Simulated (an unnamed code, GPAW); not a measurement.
SrHfN₂: PBE in single-zeta orbitals, run from Python

These are simulated results from GPAW 26.7.0, not measurements. The cell began as a database structure and was relaxed with r2SCAN in plane waves (unnamed code). It may be hypothetical. All runs are without spin polarisation.

It is trigonal, R-3m (No. 166); a = 3.341 Å, c = 17.711 Å in the conventional setting, 14.27 Å³ an atom. Around Sr lie 6 N at 2.63 Å; around Hf lie 6 N at 2.26 Å; around N lie 3 Hf at 2.26 Å and 3 Sr at 2.63 Å.

The basis is minimal: single zeta, one radial function for each shell that the log's basis lists. It describes the filled bands fairly and the empty ones poorly.

Input script:

```python
import json
from ase import Atoms
from gpaw import GPAW, PW, FermiDirac

atoms = Atoms(['Sr', 'Hf', 'N', 'N'],
              cell=[[1.670599, 0.964521, 5.903752], [-1.670599, 0.964521, 5.903752], [0.0, -1.929042, 5.903752]],
              scaled_positions=[[0.0, 0.0, 0.0], [0.5, 0.5, 0.5], [0.232803, 0.232803, 0.232803], [0.767197, 0.767197, 0.767197]],
              pbc=True)
calc = GPAW(mode='lcao', basis='sz(dzp)', h=0.2, xc='PBE', kpts={'size': (6, 6, 6), 'gamma': True},
            occupations=FermiDirac(0.02), maxiter=100, legacy_gpaw=True, txt='gpaw.txt')
atoms.calc = calc
res = {'energy': atoms.get_potential_energy(force_consistent=True)}
res['electrons'] = calc.get_number_of_electrons()
res['k'] = calc.get_ibz_k_points().tolist()
res['levels'] = [calc.get_eigenvalues(kpt=i).tolist() for i in range(len(res['k']))]
points = [[0.0, 0.0, 0.0], [0.5, 0.5, 0.5], [0.815539, 0.184461, 0.5], [0.5, -0.184461, 0.184461], [0.5, 0.0, 0.0], [0.34223, -0.34223, 0.0], [0.65777, 0.0, 0.34223], [0.5, 0.0, 0.5], [0.0, 0.5, 0.5]]
bands = calc.fixed_density(kpts=points, symmetry='off', txt='bands.txt')
res['points'] = [bands.get_eigenvalues(kpt=i).tolist() for i in range(len(points))]
json.dump(res, open('results.json', 'w'))
print('free energy (eV):', round(res['energy'], 5))
```

Command: `python run.py`.

The log gpaw.txt, trimmed of paths, versions and times, then the last line on the terminal. An iter line gives the energy in eV and the logarithms of the changes of orbitals (plane waves alone) and density (c: converged):

```
___ ___ ___ _ _ _
 |   |   |_  | | | |

 | | | | | . | | | |

 |__ |  _|___|_____|  26.7.0
 |___|_|

Input parameters:
  basis: sz(dzp)
  h: 0.2
  kpts: {gamma: True,
         size: (6, 6, 6)}
  maxiter: 100
  mode: lcao
  occupations: {fixmagmom: False,
                name: fermi-dirac,
                width: 0.02}
  xc: PBE

System changes: positions, numbers, cell, pbc, initial_charges, initial_magmoms

Initialize ...

species:
  Sr:
    name:    Strontium
    Z:       38.0
    valence: 10
    core:    28
    charge:  0.0  # [|e|]
    compensation charges:
      type: gauss
      rc: 0.40  # [Å]
      lmax: 2
    cutoffs:
      filter: 2.39  # [Å]
      core: 1.85  # [Å]
    projectors
    | kind |    occ | energy [eV] | rcut [Å] |

    |------|--------|-------------|----------|

    |   4s |  2.000 |     -40.883 |    1.291 |

    |   5s |  2.000 |      -3.525 |    1.291 |

    |   4p |  6.000 |     -22.826 |    1.291 |

    |    p |        |       4.386 |    1.291 |

    |    d |        |       0.000 |    1.254 |

    LCAO basis set for Sr:
      Name: sz(dzp)
      Number of radial functions: 5
      Number of spherical harmonics: 13
        l=0, rc=4.2969 Bohr: 4s-sz confined orbital
        l=0, rc=11.4688 Bohr: 5s-sz confined orbital
        l=1, rc=5.0781 Bohr: 4p-sz confined orbital
        l=1, rc=14.8281 Bohr: 5p-sz confined orbital
        l=2, rc=11.1875 Bohr: 4d-sz confined orbital
      Number of RI-basis functions 0

  Hf:
    name:    Hafnium
    Z:       72.0
    valence: 12
    core:    60
    charge:  0.0  # [|e|]
    compensation charges:
      type: gauss
      rc: 0.41  # [Å]
      lmax: 2
    cutoffs:
      filter: 2.36  # [Å]
      core: 4.02  # [Å]
    projectors
    | kind |    occ | energy [eV] | rcut [Å] |

    |------|--------|-------------|----------|

    |   5s |  2.000 |     -66.831 |    1.397 |

    |   6s |  2.000 |      -5.097 |    1.397 |

    |   5p |  6.000 |     -35.599 |    1.307 |

    |   6p |  0.000 |      -1.401 |    1.307 |

    |   5d |  2.000 |      -2.699 |    1.334 |

    |    d |        |      24.513 |    1.334 |

    LCAO basis set for Hf:
      Name: sz(dzp)
      Number of radial functions: 5
      Number of spherical harmonics: 13
        l=0, rc=3.5625 Bohr: 5s-sz confined orbital
        l=0, rc=9.5469 Bohr: 6s-sz confined orbital
        l=1, rc=4.3125 Bohr: 5p-sz confined orbital
        l=1, rc=13.4375 Bohr: 6p-sz confined orbital
        l=2, rc=8.5000 Bohr: 5d-sz confined orbital
      Number of RI-basis functions 0

  N:
    name:    Nitrogen
    Z:       7.0
    valence: 5
    core:    2
    charge:  0.0  # [|e|]
    compensation charges:
      type: gauss
      rc: 0.18  # [Å]
      lmax: 2
    cutoffs:
      filter: 1.11  # [Å]
      core: 0.96  # [Å]
    projectors
    | kind |    occ | energy [eV] | rcut [Å] |

    |------|--------|-------------|----------|

    |   2s |  2.000 |     -18.583 |    0.603 |

    |   2p |  3.000 |      -7.089 |    0.529 |

    |    s |        |       8.629 |    0.603 |

    |    p |        |      20.123 |    0.529 |

    |    d |        |       0.000 |    0.577 |

    LCAO basis set for N:
      Name: sz(dzp)
      Number of radial functions: 2
      Number of spherical harmonics: 4
        l=0, rc=4.8594 Bohr: 2s-sz confined orbital
        l=1, rc=6.0625 Bohr: 2p-sz confined orbital
      Number of RI-basis functions 0

Reference energy: -499346.328292  # eV

Spin-paired calculation

Convergence criteria:
 Maximum [total energy] change in last 3 cyles: 0.0005 eV / valence electron
 Maximum integral of absolute [dens]ity change: 0.0001 electrons / valence electron
 Maximum integral of absolute [eigenst]ate change: 4e-08 eV^2 / valence electron
 Maximum number of scf [iter]ations: 100
 (Square brackets indicate name in SCF output, whereas a 'c' in
 the SCF output indicates the quantity has converged.)

Symmetries present (total): 4

  ( 1  0  0)  ( 0  1  0)  ( 0 -1  0)  (-1  0  0)
  ( 0  1  0)  ( 1  0  0)  (-1  0  0)  ( 0 -1  0)
  ( 0  0  1)  ( 0  0  1)  ( 0  0 -1)  ( 0  0 -1)

216 k-points: 6 x 6 x 6 Monkhorst-Pack grid + [1/12,1/12,1/12]
68 k-points in the irreducible part of the Brillouin zone
       k-points in crystal coordinates                weights
   0:     0.00000000    0.00000000    0.00000000          1/216
   1:     0.00000000    0.00000000    0.16666667          2/216
   2:     0.00000000    0.00000000    0.33333333          2/216
   3:     0.00000000    0.00000000    0.50000000          1/216
   4:     0.16666667   -0.16666667    0.00000000          2/216
   5:     0.16666667   -0.16666667    0.16666667          4/216
   6:     0.16666667   -0.16666667    0.33333333          4/216
   7:     0.16666667   -0.16666667    0.50000000          2/216
   8:     0.16666667    0.00000000   -0.33333333          4/216
   9:     0.16666667    0.00000000   -0.16666667          4/216
          ...
  67:     0.50000000    0.50000000    0.50000000          1/216

Wave functions: LCAO
  Diagonalizer: Serial LAPACK
  Atomic Correction: dense with blas
  Data-type: complex

Occupation numbers: Fermi-Dirac:
  width: 0.0200  # eV

Eigensolver
   LCAO using direct dense diagonalizer

Densities:
  Coarse grid: 16*16*16 grid
  Fine grid: 32*32*32 grid
  Total Charge: 0.000000

Density mixing:
  Method: separate
  Backend: msr1
  Linear mixing parameter: 0.05
  old densities: 10
  Width of damping distribution: 1.1
  Damping of long wavelength oscillations: 20

Hamiltonian:
  XC and Coulomb potentials evaluated on a 32*32*32 grid
  Using the PBE Exchange-Correlation functional
  Interpolation: tri-quintic (5. degree polynomial)
  Poisson solver: FastPoissonSolver using
    Stencil: 12*3+1=37 point O(h^6) finite-difference Laplacian
    FFT axes: [np.int64(0), np.int64(1), np.int64(2)]
    FST axes: []

XC parameters: PBE with 2 nearest neighbor stencil

Total number of cores used: 1

Number of atoms: 4
Number of atomic orbitals: 34
Number of bands in calculation: 24
Number of valence electrons: 32
Bands to converge: occupied
Positions:
   0 Sr     0.000000    0.000000    0.000000    ( 0.0000,  0.0000,  0.0000)
   1 Hf     0.000000    0.000000    8.855628    ( 0.0000,  0.0000,  0.0000)
   2 N      0.000000    0.000000    4.123234    ( 0.0000,  0.0000,  0.0000)
   3 N      0.000000   -0.000000   13.588022    ( 0.0000,  0.0000,  0.0000)

Unit cell:
           periodic     x           y           z      points  spacing
  1. axis:    yes    1.670599    0.964521    5.903752    16     0.1785
  2. axis:    yes   -1.670599    0.964521    5.903752    16     0.1785
  3. axis:    yes    0.000000   -1.929042    5.903752    16     0.1785

  Lengths:   6.210917   6.210917   6.210917
  Angles:   31.206907  31.206907  31.206902

Effective grid spacing dv^(1/3) = 0.2406

iter:   1   -26.505120        c
iter:   2   -25.667331        c -0.96
iter:   3   -23.851203        c -1.02
iter:   4   -23.847697        c -1.56
iter:   5   -23.854294c       c -1.70
iter:   6   -23.853251c       c -2.84
iter:   7   -23.853218c       c -3.08
iter:   8   -23.853210c       c -3.84
iter:   9   -23.853210c       c -4.68c

Converged after 9 iterations.

Energy contributions relative to reference atoms: (reference = -499346.328292)

Kinetic:        +22.857532
Potential:      -18.762180
External:        +0.000000
XC:             -31.044589
Entropy (-ST):   -0.000117
Local:           +3.096085
SIC:             +0.000000
--------------------------
Free energy:    -23.853269
Extrapolated:   -23.853210

Showing only first 2 kpts
 Kpt  Band  Eigenvalues  Occupancy
  0    14      9.23728    1.93083
  0    15      9.23728    1.93083
  0    16     11.56903    0.00000
  0    17     12.08149    0.00000

  1    14      8.58771    2.00000
  1    15      8.71454    2.00000
  1    16     11.69739    0.00000
  1    17     12.73074    0.00000

Fermi level: 9.30386

Gap: 0.141 eV
Transition (v -> c):
  (s=0, k=0, n=15, [0.00, 0.00, 0.00]) -> (s=0, k=64, n=16, [0.50, 0.50, 0.00])
Direct/indirect transitions are different
Direct gap: 0.793 eV
Transition at: (s=0, k=64, n=15, [0.50, 0.50, 0.00])

free energy (eV): -23.85327
```

The gap in the log is over the mesh alone; results.json adds the listed points. PBE in single-zeta orbitals gives a gap of 0.14 eV. On the same cell, plane-wave PBE (unnamed code, 8×8×8 k points and the special points) gives a gap of 0.29 eV and r2SCAN a gap of 0.63 eV; on shared hosts these took about 7.4 and 19 core-seconds on the 4-atom cell. Spin-orbit coupling, left out in all these runs, can cut or reorder the gap by tenths of an eV, up to about 1 eV with Pb or Bi.

No spin-orbit coupling is included; it can move band edges with weight on the heavy atoms by tenths of an eV.
